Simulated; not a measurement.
## SrZrO₃, space group P4mm: a phonon calculation by linear response

Computed with an electronic-structure code through its Python package.

`srzro3.py`
```python
from pathlib import Path

import dft as az
import numpy as np


def main() -> None:
    lattice = az.Lattice.of(
        [4.176861, 0.0, 0.0],
        [0.0, 4.176861, 0.0],
        [0.0, 0.0, 4.274988],
    )
    sites = [
        ("Sr", [0.5, 0.5, 0.558984]),
        ("Zr", [0.0, 0.0, 0.004599]),
        ("O", [0.0, 0.0, 0.479002]),
        ("O", [0.5, 0.0, 0.950708]),
        ("O", [0.0, 0.5, 0.950708]),
    ]
    structure = az.Crystal(lattice=lattice)
    for symbol, position in sites:
        structure = structure.atom(symbol, position)

    calc = (
        structure.calculation()
        .occupations("fixed")
        .functional(az.Functional.PBESOL, dispersion="D3(BJ)")
        .kpoints(4, 4, 4)
        .phonons("dfpt", points=[(0, 0, 0), (0.5, 0, 0.5), (0, 0, 0.5)])
    )
    outcome = calc.run(threads=1, runs_dir="runs")
    ph = outcome.phonons

    for q in ph.qpoints:
        print("q =", np.round(q.q_frac, 3), "1/cm:", " ".join(f"{w:.1f}" for w in q.omega_inv_cm))


if __name__ == "__main__":
    main()
```

Running `python srzro3.py` prints:
```text
DeckWarning: basis.ecutwfc = 420 eV, auto-derived from the records' recommended cutoffs: set by Sr (normal level)
q = [0. 0. 0.] 1/cm: -0.0 -0.0 0.0 37.8 37.8 108.9 172.2 172.2 206.0 206.0 207.9 249.0 494.0 494.0 499.1
q = [0.5 0.  0.5] 1/cm: -110.1 69.5 70.4 76.5 142.9 189.5 205.0 232.2 262.1 332.3 353.3 379.8 467.9 543.0 740.0
q = [0.  0.  0.5] 1/cm: 25.2 25.2 115.3 115.3 122.2 191.9 192.1 192.1 225.8 236.9 236.9 419.4 483.2 483.2 700.2
```
(Warnings from the package without file and line.)

What to keep in mind:
- The run is spin-unpolarised.
- The cell isn't relaxed first, so the values belong to this volume.
- A negative frequency stands for an imaginary mode.
- No non-analytic term is added, so at the zone centre the longitudinal optical modes of a polar crystal aren't split off.
- This cell is a computed structure, which may not be the phase found in nature.
- The structure is taken as given; imaginary modes can come from an unrelaxed or unstable start.
- Finished in 2.9 min on 1 thread of Arm Neoverse V2, with other jobs on the host, peak memory 0.57 GiB.
